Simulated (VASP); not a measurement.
Runs of VASP 6.6.1 on EuS. Symmetry: Fm-3m, No. 225, cubic system. The conventional cell has a = 5.957 Å, b = 5.957 Å, c = 5.957 Å, α = 90.00°, β = 90.00°, γ = 90.00°. Eu (site symmetry m-3m) is surrounded by 6 S at 2.98 Å. Around S (site symmetry m-3m) lie 6 Eu at 2.98 Å. 

```tsv
task	level	spin	cell	k mesh	cutoff (eV)	smearing	gap on the mesh (eV)	pressure (GPa)	moment (μB)	relaxed volume (Å³/atom)
single point	PBE	collinear, ferromagnetic start	as given	8 × 8 × 8	520	gaussian 0.011 eV	none	-2.8	(a)	-
band structure	PBE	collinear, ferromagnetic start, SOC	as given	6 × 6 × 6	520	fermi-dirac 0.05 eV	-	-3.0	(b)	-
relaxation of cell and atoms	revPBE+D3(BJ)	collinear, ferromagnetic start	relaxed	8 × 8 × 8	600	fermi-dirac 0.05 eV	none	0.0	6.96	23.62
relaxation of cell and atoms	PBEsol+D4	collinear, ferromagnetic start	relaxed	8 × 8 × 8	600	fermi-dirac 0.05 eV	none	0.0	6.89	22.85
relaxation of cell and atoms	revPBE+D3	collinear, ferromagnetic start	relaxed	8 × 8 × 8	600	fermi-dirac 0.05 eV	none	0.0	6.97	24.36
```

Alike in all rows: potentials or basis VASP PAW PBE potentials, release 64 (Eu, S).

Fill in the values left out.

(a) 6.99; (b) 6.93.

Caveats: a cell with one magnetic atom can't hold antiferromagnetic order, which such compounds often take; without U or exact exchange the f levels are misplaced, which can close gaps and shift moments and volumes; spin-orbit coupling is left out, which moves the levels of the heavy elements (some runs); the PAW data sets were made with another functional, which shifts forces and pressure a little (some runs); pairwise dispersion overbinds metals, which lowers pressure and volume (some runs); the volume moved by -11 % from the deposited cell, more than functionals usually miss (some runs); the volume moved by -14 % from the deposited cell, more than functionals usually miss (some runs).

A k mesh can miss the band edges, and rows without SOC leave out spin-orbit coupling on Eu.

A gap of «none» marks a metal or a gap under the smearing width.

Wall time of the runs with 2 atoms in the input: PBE single point, 52 s; PBEsol+D4 cell relaxation, 4 min; revPBE+D3(BJ) cell relaxation, 5.4 min; revPBE+D3 cell relaxation, 6.9 min; PBE band structure with spin-orbit coupling, 21 min. They ran on one MPI rank of AMD EPYC 9R14 (Zen 4) or Intel Xeon Platinum 8488C (Sapphire Rapids). Launch command of the longest: `mpirun -np 1 vasp_ncl > vasp.out`. The times give a sense of scale, and aren't a controlled comparison. The hosts were shared, so the times are rough.
